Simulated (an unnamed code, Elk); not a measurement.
What spin–orbit coupling does to the bands of YB₂

```xyz
3
Lattice="3.3042 0.0000 0.0000 -1.6521 2.8615 0.0000 0.0000 0.0000 3.8465" Properties=species:S:1:pos:R:3 pbc="T T T"
Y     0.0000    0.0000    0.0000
B     0.0000    1.9077    1.9232
B     1.6521    0.9538    1.9232
```

Atom numbers follow the list: Y1, B2, B3.

The conventional cell has a = 3.304 Å, b = 3.304 Å, c = 3.846 Å, α = 90.00°, β = 90.00°, γ = 120.00°. Around Y (atom 1) lie 12 B at 2.71 Å. B (atom 2) has 3 B at 1.91 Å as nearest neighbours.

The cell is COD entry 1510853, as deposited and not checked against the literature; nothing was relaxed.

Spin polarisation is left out, and whether a magnetic state lies lower isn't shown here.

All numbers are computed: DFT, PBE, all-electron APW+lo, Dirac cores, scalar-relativistic bands (Elk 11.2.3 with local patches); DFT, PBE, all-electron APW+lo, Dirac cores, scalar-relativistic bands with second-variational spin-orbit coupling (Elk 11.2.3 with local patches).

The runs use a Γ-centred 10×10×8 k mesh, Fermi–Dirac smearing of 0.0272 eV, R·Kmax = 8 on the mean sphere radius, lmax = 10, no spin polarisation; the unnamed code's LAPW agrees with Elk's plain run of this crystal in finding no gap (where the two part, Elk's levels and gaps are left out).

Levels between -6 and 4 eV, each run counted from its own valence-band top where it has a gap, else its Fermi level. Scalar levels are listed once for both spins; with the coupling every spinor state is counted. Levels near the edges of the range can cross them.

Task: At Γ (0.000, 0.000, 0.000) the scalar-relativistic levels are -1.18, -0.69 (×2), -0.57. What are they with spin–orbit coupling?

Result: -1.18 (×2), -0.69 (×2), -0.68 (×2), -0.57 (×2).

Task: At K (0.333, 0.333, 0.000) the scalar-relativistic levels are -4.78, -0.76 (×2), 3.25 (×2). What are they with spin–orbit coupling?

Result: -4.78 (×2), -0.77 (×2), -0.76 (×2), 3.24 (×2), 3.26 (×2).

Task: At L (0.500, 0.000, 0.500) the scalar-relativistic levels are -5.40, -2.57, -2.08, -0.45. What are they with spin–orbit coupling?

Result: -5.39 (×2), -2.57 (×2), -2.08 (×2), -0.45 (×2).

Wall times with 3 atoms in the input: unnamed code, 25 s on one thread of Arm Neoverse V1. Each time covers all that its run computed. Some hosts were shared, so the times are rough. The unnamed code was a development build.
